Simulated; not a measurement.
# TaNi3 (I4/mmm): notebook

Runs on TaNi3. Level: PBE. Tasks: single point.

Everything below comes from runs of the program. Logs are shortened: lines on timing, memory, paths and dates and some standing lists are left out, and cuts for length are marked.

## 1. The structure

The structure is tetragonal, space group I4/mmm (No. 139). The conventional cell has a = 3.627 Å, b = 3.627 Å, c = 7.455 Å, α = 90.00°, β = 90.00°, γ = 90.00°. Ta (site symmetry 4/mmm) is surrounded by 12 Ni at 2.56 to 2.60 Å. Around Ni (site symmetry 4/mmm) lie 4 Ta at 2.56 Å and 8 Ni at 2.60 Å. Around Ni (site symmetry -4m2) lie 8 Ni at 2.56 to 2.60 Å and 4 Ta at 2.60 Å.

## 2. Single point, PBE

File input.yaml:

```yaml
crystal:
  lattice:
    - [-1.8135, 1.8135, 3.7275]
    - [1.8135, -1.8135, 3.7275]
    - [1.8135, 1.8135, -3.7275]
  atoms:
    - { symbol: Ta, position: [0.0, 0.0, 0.0] }
    - { symbol: Ni, position: [0.5, 0.5, 0.0] }
    - { symbol: Ni, position: [0.25, 0.75, 0.5] }
    - { symbol: Ni, position: [0.75, 0.25, 0.5] }
hamiltonian:
  xc: pbe
  pseudopotentials: { kind: paw }
kpoints:
  mp_grid: { grid: [10, 10, 10] }
scf:
  occupations: { method: fermi_dirac, width: 0.05 }
output:
  forces: true
  stress: true
  eigenvalues: true
```

Potentials or basis: built-in PAW.

Started as:

```sh
dft run input.yaml --threads 2 --pin off --max-ram 5632MiB --backend cpu --events-out ev --progress --plain --runs-dir out
```

Output:

```text
Warning: RAYON_NUM_THREADS=2 ignored (pool sized by the plan → 2); use --threads N
Engine: dft, x86_64-unknown-linux-gnu
Pseudopotentials: kind: paw
Pseudopotential: Ta, paw, valence charge 13, recommended cutoff 420 eV (normal), Ta.paw
Pseudopotential: Ni, paw, valence charge 18, recommended cutoff 420 eV (normal), Ni.paw
Functional definition: PBE
  parameter kappa = 0.804
  parameter beta = 0.06672455060314922
  exchange = pbe_x(kappa = kappa, mu = beta*pi^2/3)
  correlation = pbe_c(beta = beta)
Crystal: 4 atoms, lattice volume = 49.036 Å³
Basis set: ecut = 420 eV, 977 PW (Γ), exchange–correlation on 64×64×64 points (8 copies of the dense FFT grid, shifted against one another)
Bands: 41, of which v1, the nominal top of the filled ones, is band 34 counted from 1 (33 counted from 0)
Symmetry: 16 space group operations
Space group: I4/mmm (ITA 139), of the structure as read, at distance tolerance 3.7e-5 Å
k-points: 102 of 1000
Non-local potential: Ta, projectors of the file, l = 0: 3, l = 1: 2, l = 2: 2, l = 3: 1
Non-local potential: Ni, projectors of the file, l = 0: 3, l = 1: 2, l = 2: 3, l = 3: 1
PAW form: soft (Blöchl's): semilocal exchange-correlation on the pseudo side does not see the compensation charge
PAW one-centre angular grid: Ta, 590 points (default); XC on 64 Gauss nodes
PAW one-centre angular grid: Ni, 590 points (default); XC on 64 Gauss nodes
Initial density: superposition of atomic densities (neutral atoms: chi_scale 0, normalization atom), corrected by the library's trained network
Initial wavefunctions: pseudopotential atomic-orbital guess
Functional: x = pbe(κ = 0.804, μ = 0.2195149727645171), c = pbe(β = 0.06672455060314922)
SCF iter   1: F=—  HF=-27452.887603 eV  |F-HF|=—  |Δ(HF+E_count)|=         —  Δρ=7.46e-3  dr2=2.31e-2  ethr=1.77e-3  ⟨swp⟩=5.6  Hψ=13445  notcnv=0
preconditioner: auto → Kerker (q_TF=auto, 2.874 Å⁻¹)  [metal: Δε(μ)=0.023 eV  Ē_g=6.263 eV  σ=0.050 eV  W_gap=0.12  n_scr=14 (ndim 8)  ℏωp=31.4 eV  f_vac=0.000  D(μ)=1.33/eV (n_scr^D=10)]
SCF iter   2: F=—  HF=-27452.888568 eV  |F-HF|=—  |Δ(HF+E_count)|=   9.65e-4  Δρ=2.74e-3  dr2=4.19e-3  ethr=3.45e-5  ⟨swp⟩=2.0  Hψ=8263  notcnv=0  defer=3
SCF iter   3: F=—  HF=-27452.888209 eV  |F-HF|=—  |Δ(HF+E_count)|=   3.59e-4  Δρ=1.13e-3  dr2=7.24e-4  ethr=6.25e-6  ⟨swp⟩=1.1  Hψ=4071  notcnv=0  defer=3
SCF iter   4: F=—  HF=-27452.888151 eV  |F-HF|=—  |Δ(HF+E_count)|=   5.75e-5  Δρ=1.55e-4  dr2=1.56e-5  ethr=1.08e-6  ⟨swp⟩=1.2  Hψ=4090  notcnv=0  defer=3
SCF iter   5: F=—  HF=-27452.888156 eV  |F-HF|=—  |Δ(HF+E_count)|=   4.29e-6  Δρ=3.81e-5  dr2=4.15e-7  ethr=2.32e-8  ⟨swp⟩=2.1  Hψ=5971  notcnv=0  defer=3
SCF iter   6: F=-27452.888156 eV  HF=-27452.888156 eV  |F-HF|=1.69e-8  |Δ(HF+E_count)|=   2.35e-7  Δρ=1.22e-5  dr2=6.05e-8  ethr=1.49e-10  ⟨swp⟩=8.5  Hψ=20125  notcnv=0
SCF 1 converged in 6 iterations: F = -27452.888156 eV  dr2 = 6.05e-8
SCF converged after 6 iterations
Free energy (F): -27452.888156 eV
Harris-Foulkes:  -27452.888156 eV  (|F-HF|=1.69e-8)
Internal energy: -27452.876568 eV  (E = F + TS)
E sigma→0 (E₀):  -27452.882362 eV
Entropy (-TS):   -0.011588 eV (-2.897 meV/atom)
Fermi energy:    19.372448 eV
--- Per-component energies (eV) ---
  E_band       = -904.524286
  E_kinetic    = 1216.896746
  E_local      = -11427.612714  (includes V_loc(G=0)·N_el)
  E_nonlocal   = 1917.507374
  E_hartree    = 4805.442645
  E_xc         = -474.990397
  E_vxc        = -534.954336  (∫ρ·V_xc dr)
  E_paw        = -13284.651740  (= ΣΔE_a)
  E_vpaw       = -1687.234928  (= ΣTr[D̂ρ^β])
  E_aug_tail   = 0.001725  (compensation charges beyond the density's cutoff)
  E_ewald      = -10205.470208
  E_smearing   = -0.011588  (= −TS)
  E_closure    = 0.000000  (closes the sum)
  Σ components = -27452.888156   (vs F -27452.888156, Δ=0.00e0)
--- Forces (eV/Å), atoms counted from 1 ---
  atom   1  Ta     0.00000000     0.00000000     0.00000000
  atom   2  Ni     0.00000000     0.00000000     0.00000000
  atom   3  Ni     0.00000000     0.00000000     0.00000000
  atom   4  Ni     0.00000000    -0.00000000     0.00000000
  max |Σ_I F_I| component: 2.78e-17 eV/Å
--- Stress (GPa, compression-positive) ---
        2.197300       0.000000       0.000000
        0.000000       2.197300       0.000000
        0.000000       0.000000       2.840502
  P = ⅓ Tr σ = 2.4117 GPa (24.117 kbar)
--- Band table (eV; the first three rows and the last of 102) ---
  k-point 0: bands = ["-83.9631", "-83.9446", "-83.9419", "-48.7523", "-44.4502", "-44.4502", "-44.4071", "-44.3825", "-44.3592", "-44.3592", "-44.2816", "-44.2816", "-44.1464", "-15.2603", "-15.2603", "-15.2575", "10.1893", "14.4643", "15.0269", "15.2492", "15.9661", "16.5910", "16.5910", "16.7088", "16.7088", "17.1462", "17.4349", "17.4349", "17.8951", "18.1411", "18.4544", "19.0513", "20.4733", "20.4991", "20.6717", "20.6717", "21.4169", "23.0856", "27.0207", "27.0207", "27.7782"]
  k-point 1: bands = ["-83.9622", "-83.9447", "-83.9426", "-48.7523", "-44.4524", "-44.4499", "-44.4056", "-44.3811", "-44.3606", "-44.3513", "-44.2896", "-44.2811", "-44.1465", "-15.2707", "-15.2666", "-15.2571", "10.4770", "14.6420", "15.2243", "15.3594", "16.0646", "16.2866", "16.5351", "16.7204", "16.7955", "17.2173", "17.3576", "17.4660", "17.9209", "18.1438", "18.3896", "18.9285", "19.5097", "20.2650", "20.5332", "20.6260", "22.2595", "22.7815", "26.9140", "27.0679", "27.3867"]
  k-point 2: bands = ["-83.9598", "-83.9452", "-83.9445", "-48.7520", "-44.4576", "-44.4494", "-44.4015", "-44.3777", "-44.3643", "-44.3307", "-44.3105", "-44.2799", "-44.1470", "-15.2946", "-15.2830", "-15.2559", "11.2957", "15.0888", "15.6010", "15.6210", "15.7752", "16.1054", "16.3500", "16.9376", "17.0429", "17.2903", "17.3577", "17.5867", "17.7712", "18.0963", "18.2253", "18.3415", "18.7809", "19.7973", "20.3740", "20.5185", "21.1881", "24.0363", "26.0694", "26.1633", "27.2055"]
  k-point 101: bands = ["-83.9569", "-83.9507", "-83.9420", "-48.7544", "-44.4561", "-44.4561", "-44.3953", "-44.3815", "-44.3515", "-44.3515", "-44.2834", "-44.2834", "-44.1555", "-15.2768", "-15.2592", "-15.2592", "12.6334", "13.4969", "14.0303", "14.9749", "15.2814", "15.2814", "16.0276", "16.3282", "17.3830", "17.9276", "17.9276", "17.9395", "18.4497", "18.4497", "18.5322", "18.6011", "19.0504", "21.0283", "21.8660", "21.9721", "21.9721", "22.3132", "22.3132", "22.9107", "29.8725"]
```

Run time: 3.1 s. Hardware: 2 threads of Intel Xeon 6975P-C (Granite Rapids), shared host; peak memory 0.51 GiB.

What came out:

* Free energy: -27452.8882 eV
* Pressure: 2.4 GPa
* Band gap on the k mesh: none (metal or under the smearing width)

Stress tensor (GPa, compression positive):
```
2.20 0.00 0.00
0.00 2.20 0.00
0.00 0.00 2.84
```

Levels at points of the mesh, in eV from the Fermi level:
| k point | band 29 | band 30 | band 31 | band 32 | band 33 | band 34 | band 35 | band 36 | band 37 | band 38 |
| --- | --- | --- | --- | --- | --- | --- | --- | --- | --- | --- |
| (0.00, 0.00, 0.00) | -1.48 | -1.23 | -0.92 | -0.32 | 1.10 | 1.13 | 1.30 | 1.30 | 2.04 | 3.71 |
| (0.00, 0.00, -0.50) | -1.57 | -1.28 | -1.17 | -0.72 | -0.30 | 0.16 | 0.88 | 0.97 | 1.43 | 1.85 |
| (0.00, -0.50, 0.00) | -1.56 | -1.42 | -1.36 | -0.92 | -0.77 | -0.47 | 0.31 | 1.92 | 2.36 | 2.86 |
| (-0.50, -0.50, -0.50) | -0.92 | -0.92 | -0.84 | -0.77 | -0.32 | 1.66 | 2.49 | 2.60 | 2.60 | 2.94 |

Spin-orbit coupling is left out, which matters for the levels of Ta. Spin polarisation is off, so any magnetic state and its effect on volume and gap are missing.

## 3. Single point, PBE, collinear spin, ferromagnetic start

File input.yaml:

```yaml
crystal:
  lattice:
    - [-1.8135, 1.8135, 3.7275]
    - [1.8135, -1.8135, 3.7275]
    - [1.8135, 1.8135, -3.7275]
  atoms:
    - { symbol: Ta, position: [0.0, 0.0, 0.0] }
    - { symbol: Ni, position: [0.5, 0.5, 0.0], spin: 1.0 }
    - { symbol: Ni, position: [0.25, 0.75, 0.5], spin: 1.0 }
    - { symbol: Ni, position: [0.75, 0.25, 0.5], spin: 1.0 }
hamiltonian:
  xc: pbe
  pseudopotentials: { kind: paw }
magnetization:
  spin_polarized: true
kpoints:
  mp_grid: { grid: [10, 10, 10] }
scf:
  occupations: { method: fermi_dirac, width: 0.05 }
output:
  forces: true
  stress: true
  eigenvalues: true
```

Potentials or basis: built-in PAW.

Started as:

```sh
dft run input.yaml --threads 2 --pin off --max-ram 5632MiB --backend cpu --events-out ev --progress --plain --runs-dir out
```

Output:

```text
Warning: RAYON_NUM_THREADS=2 ignored (pool sized by the plan → 2); use --threads N
[... 82 lines left out ...]
--- Band table (eV; the first three rows and the last of 204) ---
  k-point 0 ↑: bands = ["-83.9631", "-83.9446", "-83.9419", "-48.7525", "-44.4503", "-44.4503", "-44.4072", "-44.3826", "-44.3592", "-44.3592", "-44.2816", "-44.2816", "-44.1465", "-15.2605", "-15.2605", "-15.2577", "10.1893", "14.4643", "15.0268", "15.2491", "15.9661", "16.5909", "16.5909", "16.7087", "16.7087", "17.1461", "17.4349", "17.4349", "17.8951", "18.1411", "18.4544", "19.0513", "20.4732", "20.4990", "20.6716", "20.6716", "21.4169", "23.0855", "27.0206", "27.0206", "27.7782", "29.3113"]
  k-point 1 ↑: bands = ["-83.9622", "-83.9447", "-83.9426", "-48.7525", "-44.4525", "-44.4500", "-44.4056", "-44.3811", "-44.3606", "-44.3513", "-44.2896", "-44.2811", "-44.1466", "-15.2709", "-15.2668", "-15.2573", "10.4770", "14.6419", "15.2243", "15.3593", "16.0646", "16.2866", "16.5350", "16.7203", "16.7954", "17.2173", "17.3575", "17.4659", "17.9209", "18.1437", "18.3896", "18.9284", "19.5096", "20.2649", "20.5331", "20.6260", "22.2593", "22.7815", "26.9139", "27.0678", "27.3866", "27.8712"]
  k-point 2 ↑: bands = ["-83.9598", "-83.9452", "-83.9445", "-48.7522", "-44.4577", "-44.4495", "-44.4016", "-44.3777", "-44.3643", "-44.3307", "-44.3105", "-44.2799", "-44.1471", "-15.2948", "-15.2832", "-15.2561", "11.2957", "15.0888", "15.6010", "15.6210", "15.7751", "16.1054", "16.3500", "16.9375", "17.0428", "17.2903", "17.3577", "17.5866", "17.7711", "18.0962", "18.2253", "18.3414", "18.7809", "19.7972", "20.3739", "20.5184", "21.1880", "24.0363", "26.0694", "26.1632", "27.2054", "28.1164"]
  k-point 101 ↓: bands = ["-83.9569", "-83.9508", "-83.9420", "-48.7546", "-44.4562", "-44.4562", "-44.3954", "-44.3816", "-44.3515", "-44.3515", "-44.2834", "-44.2834", "-44.1557", "-15.2770", "-15.2594", "-15.2594", "12.6334", "13.4969", "14.0302", "14.9749", "15.2814", "15.2814", "16.0275", "16.3282", "17.3829", "17.9276", "17.9276", "17.9395", "18.4496", "18.4496", "18.5322", "18.6010", "19.0504", "21.0281", "21.8659", "21.9721", "21.9721", "22.3131", "22.3131", "22.9106", "29.8725", "30.5627"]
```

It took 11 s on 2 threads of Intel Xeon 6975P-C (Granite Rapids), shared host; peak memory 0.69 GiB.

Results:

* Free energy: -27452.8882 eV
* Pressure: 2.4 GPa
* Band gap on the k mesh: none (metal or under the smearing width)
* Net moment: 0.00 μB per cell
* Absolute moment: 0.00 μB per cell

Levels at points of the mesh, in eV from the Fermi level:
Spin up:
```csv
k point,band 29,band 30,band 31,band 32,band 33,band 34,band 35,band 36,band 37,band 38
"(0.00, 0.00, 0.00)",-1.48,-1.23,-0.92,-0.32,1.10,1.13,1.30,1.30,2.04,3.71
"(0.00, 0.00, -0.50)",-1.57,-1.28,-1.17,-0.72,-0.30,0.16,0.88,0.97,1.43,1.85
"(0.00, -0.50, 0.00)",-1.56,-1.42,-1.36,-0.92,-0.77,-0.47,0.31,1.92,2.36,2.86
"(-0.50, -0.50, -0.50)",-0.92,-0.92,-0.84,-0.77,-0.32,1.66,2.49,2.60,2.60,2.94
```
Spin down:
```csv
k point,band 29,band 30,band 31,band 32,band 33,band 34,band 35,band 36,band 37,band 38
"(0.00, 0.00, 0.00)",-1.48,-1.23,-0.92,-0.32,1.10,1.13,1.30,1.30,2.04,3.71
"(0.00, 0.00, -0.50)",-1.57,-1.28,-1.17,-0.72,-0.30,0.16,0.88,0.97,1.43,1.85
"(0.00, -0.50, 0.00)",-1.56,-1.42,-1.36,-0.92,-0.77,-0.47,0.31,1.92,2.36,2.86
"(-0.50, -0.50, -0.50)",-0.92,-0.92,-0.84,-0.77,-0.32,1.66,2.49,2.60,2.60,2.94
```

Caveat: the starting moments weren't kept. The run has no spin-orbit coupling, so splittings on Ta are missing.

## 4. Single point, PBE, collinear spin, antiferromagnetic start

input.yaml: that of step 3 with these lines changed.

```diff
@@ -8,3 +8,3 @@
     - { symbol: Ni, position: [0.5, 0.5, 0.0], spin: 1.0 }
-    - { symbol: Ni, position: [0.25, 0.75, 0.5], spin: 1.0 }
+    - { symbol: Ni, position: [0.25, 0.75, 0.5], spin: -1.0 }
     - { symbol: Ni, position: [0.75, 0.25, 0.5], spin: 1.0 }
```

Started as:

```sh
dft run input.yaml --threads 2 --pin off --max-ram 5632MiB --backend cpu --events-out ev --progress --plain --runs-dir out
```

Run time: 50 s. Hardware: 2 threads of Intel Xeon 6975P-C (Granite Rapids), shared host; peak memory 0.82 GiB.

Results (log left out):

```yaml
Free_energy: -27452.8882 eV
Pressure: 2.4 GPa
Band_gap_on_the_k_mesh: none (metal or under the smearing width)
Net_moment: 0.00 μB per cell
Absolute_moment: 0.00 μB per cell
```

Stress tensor (GPa, compression positive):
```
2.20 0.00 0.00
0.00 2.20 0.00
0.00 0.00 2.84
```

Levels at points of the mesh, in eV from the Fermi level:
Spin up:
```tsv
k point	band 31	band 32	band 33	band 34	band 35	band 36
(0.00, 0.00, 0.00)	-0.92	-0.32	1.10	1.13	1.30	1.30
(0.00, 0.00, -0.50)	-1.17	-0.72	-0.30	0.16	0.88	0.97
(0.00, -0.50, 0.00)	-1.36	-0.92	-0.77	-0.47	0.31	1.92
(-0.50, -0.50, -0.50)	-0.84	-0.77	-0.32	1.66	2.49	2.60
```
Spin down:
```csv
k point,band 29,band 30,band 31,band 32,band 33,band 34,band 35,band 36,band 37,band 38
"(0.00, 0.00, 0.00)",-1.48,-1.23,-0.92,-0.32,1.10,1.13,1.30,1.30,2.04,3.71
"(0.00, 0.00, -0.50)",-1.57,-1.28,-1.17,-0.72,-0.30,0.16,0.88,0.97,1.43,1.85
"(0.00, -0.50, 0.00)",-1.56,-1.42,-1.36,-0.92,-0.77,-0.47,0.31,1.92,2.36,2.86
"(-0.50, -0.50, -0.50)",-0.92,-0.92,-0.84,-0.77,-0.32,1.66,2.49,2.60,2.60,2.94
```

Caveat: the starting moments weren't kept. The run has no spin-orbit coupling, so splittings on Ta are missing.

## 5. Overview

| spin | gap on the mesh (eV) | pressure (GPa) | moment (μB) |
| --- | --- | --- | --- |
| off | none | 2.4 | - |
| collinear, ferromagnetic start | none | 2.4 | 0.00 |
| collinear, antiferromagnetic start | none | 2.4 | 0.00 |

Alike in all rows: task single point; level PBE; potentials or basis built-in PAW; cell as given; k mesh 10 × 10 × 10; cutoff (eV) 420; smearing fermi-dirac 0.05 eV.

Every run on the cell as given and a fine mesh finds a metal.

Caveats: the starting moments weren't kept (some runs).

Absolute energies hang on the potentials; compare differences alone.
